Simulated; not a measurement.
Li2SnH10O8, one structure, two calculations

Cell: a refined structure from the COD, ions relaxed with PBE at fixed cell.

```cif
data_Li2SnH10O8
_symmetry_space_group_name_H-M 'P2_1/c'
_symmetry_Int_Tables_number 14
_cell_length_a 6.1028
_cell_length_b 10.4708
_cell_length_c 6.0003
_cell_angle_alpha 90.000
_cell_angle_beta 118.249
_cell_angle_gamma 90.000
loop_
_atom_site_label
_atom_site_type_symbol
_atom_site_symmetry_multiplicity
_atom_site_Wyckoff_symbol
_atom_site_fract_x
_atom_site_fract_y
_atom_site_fract_z
Li Li 4 e 0.8261 0.5649 0.1563
Sn Sn 2 b 0.5000 0.5000 0.5000
H7 H 4 e 0.4307 0.6233 0.1096
H11 H 4 e 0.3469 0.2914 0.2124
H15 H 4 e 0.1975 0.6960 0.3698
H19 H 4 e 0.8565 0.3746 0.3490
H23 H 4 e 0.0222 0.3681 0.1953
O27 O 4 e 0.5874 0.6168 0.2708
O31 O 4 e 0.2838 0.3803 0.1905
O35 O 4 e 0.1731 0.6056 0.3997
O39 O 4 e 0.8479 0.3697 0.1764
```

One atom of each set is listed.

First run. Method: Kohn–Sham DFT, PBE, plane waves and PAW, scalar-relativistic, 420 eV cutoff, Γ-centred 4×2×4 k-points, Fermi–Dirac smearing 0.02 eV.

```
site  V_zz (10²¹ V/m²)     η
  Li              0.14  0.12
  Sn             -3.82  0.94
  H7              3.30  0.08
 H11              3.29  0.05
 H15              3.40  0.05
 H19              2.43  0.08
 H23              2.37  0.08
 O27             -9.56  0.90
 O31              9.96  0.75
 O35              9.67  0.83
 O39             -9.92  0.97
```

Second run. The same atoms and settings, except that spin–orbit coupling is included (fully relativistic PAW files).

Q: Given the first result, estimate the second.

A: 

```json
{"site": "Li", "V_zz": "0.14", "η": "0.12", "change of V_zz": "0.00"}
{"site": "Sn", "V_zz": "-3.81", "η": "0.94", "change of V_zz": "+0.01"}
{"site": "H7", "V_zz": "3.30", "η": "0.08", "change of V_zz": "0.00"}
{"site": "H11", "V_zz": "3.29", "η": "0.05", "change of V_zz": "0.00"}
{"site": "H15", "V_zz": "3.40", "η": "0.05", "change of V_zz": "0.00"}
{"site": "H19", "V_zz": "2.43", "η": "0.08", "change of V_zz": "0.00"}
{"site": "H23", "V_zz": "2.37", "η": "0.08", "change of V_zz": "0.00"}
{"site": "O27", "V_zz": "-9.57", "η": "0.90", "change of V_zz": "-0.01"}
{"site": "O31", "V_zz": "9.96", "η": "0.75", "change of V_zz": "0.00"}
{"site": "O35", "V_zz": "9.67", "η": "0.83", "change of V_zz": "0.00"}
{"site": "O39", "V_zz": "-9.92", "η": "0.97", "change of V_zz": "0.00"}
```

No V_zz moves by more than 0.02.

With these PAW files V_zz is typically within 2 to 3 % of all-electron values, but misses above 10 % occur on Li. The lattice is static: at room temperature water may turn and average the couplings of its hydrogen.

Time and hardware: of two timed runs behind this (inputs of 42 atoms), the shorter took 2.9 min of wall time and the longer 6 min, on one thread of Intel Xeon 6975P-C (Granite Rapids). Launch command: `dft run input.yaml --threads 1 --pin off --max-ram 3072MiB --backend cpu --events-out ev --progress --plain --runs-dir out`. The hosts were shared with other jobs. The program was a development build.
